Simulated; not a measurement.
This script for a convergence test of the plane-wave cutoff of Au, space group Im-3m with the DFT code, driven from Python holds a mistake.

`au_ecut.py`
```python
"""Cutoff test for Au."""

import dft as az

params = {
    "smearing": "fermi_dirac",
    "sigma": 0.15,
    "kmesh": (10, 10, 10),
    "functional": "PBE",
}

au = (
    az.Lattice.of((-1.65727, 1.65727, 1.65727), (1.65727, -1.65727, 1.65727), (1.65727, 1.65727, -1.65727))
    .atom("Au", (0.0, 0.0, 0.0))
)

base = (
    au.calculation()
    .occupations(params["smearing"], width=params["sigma"])  # fractional filling near the Fermi level
    .kpoints(mesh=params["kmesh"])
    .functional(params["functional"])
    .stress()
)

row = []
for value in [300, 400, 500, 600, 700, 800]:
    r = base.basis(value).run().report
    rows.append((value, r["free_energy_ev"] / len(r["lattice"]["sites"]), r["n_iterations"], sum(r["stress_gpa"][i][i] for i in range(3)) / 3, r["n_pw"]))

print(" cutoff (eV)   F/atom (eV)    iterations       P (GPa)   plane waves")
for row in rows:
    print(f"{str(row[0]):>12s}  {row[1]:12.5f}  {row[2]:12d}  {row[3]:12.3f}  {row[4]:12d}")

# the last row is the reference
for row in rows[:-1]:
    shift = 1000 * (row[1] - rows[-1][1])
    print(f"{row[0]}: {shift:+.2f} meV/atom" + ("  (within 2 meV)" if abs(shift) < 2 else ""))
```

```console
$ python au_ecut.py
DeckWarning: basis.ecutwfc = 300 eV is below the records' recommended 420 eV, and the density's cutoff is lower with it unless basis.ecutrho_ratio is high enough to keep the records' density cutoff: compare with a run at a higher cutoff
Traceback (most recent call last):
  File "au_ecut.py", line 28, in <module>
    rows.append((value, r["free_energy_ev"] / len(r["lattice"]["sites"]), r["n_iterations"], sum(r["stress_gpa"][i][i] for i in range(3)) / 3, r["n_pw"]))
    ^^^^
NameError: name 'rows' is not defined. Did you mean: 'row'?
$ echo $?
1
```
(Warnings from the package without file and line.)

What is wrong, and how is it mended?

The fault: a variable's name is misspelt. Mended:

```diff
--- before
+++ after
@@ -24,3 +24,3 @@
 
-row = []
+rows = []
 for value in [300, 400, 500, 600, 700, 800]:
```

With that change:

Running `python au_ecut.py` prints:
```text
DeckWarning: basis.ecutwfc = 300 eV is below the records' recommended 420 eV, and the density's cutoff is lower with it unless basis.ecutrho_ratio is high enough to keep the records' density cutoff: compare with a run at a higher cutoff
DeckWarning: basis.ecutwfc = 400 eV is below the records' recommended 420 eV, and the density's cutoff is lower with it unless basis.ecutrho_ratio is high enough to keep the records' density cutoff: compare with a run at a higher cutoff
 cutoff (eV)   F/atom (eV)    iterations       P (GPa)   plane waves
         300  -13149.20171             6        -1.295           201
         400  -13149.30799             6        -1.327           321
         500  -13149.30960             6        -1.336           459
         600  -13149.30977             6        -1.334           603
         700  -13149.30983             6        -1.334           767
         800  -13149.30988             6        -1.334           959
300: +108.17 meV/atom
400: +1.89 meV/atom  (within 2 meV)
500: +0.29 meV/atom  (within 2 meV)
600: +0.12 meV/atom  (within 2 meV)
700: +0.05 meV/atom  (within 2 meV)
```
(Warnings from the package without file and line.)

The mesh is modest for a metal, so energies can be off by several to tens of meV an atom and pressures by half a GPa or more; differences at equal mesh fare better. The smearing is wide enough that free energy and stress hold a thermal part of the electrons. Pressure is positive in compression. Spin-orbit coupling, which matters for elements this heavy, is left out. This isn't the structure that Au takes at ambient conditions. Shifts are counted from the last row, which is itself no proven limit. The whole script took 3.3 s on 1 thread of Intel(R) Xeon(R) 6975P-C (Granite Rapids) (shared host), peak memory 0.38 GiB.

(Lines on the test bed's own set-up are left out of the output.)
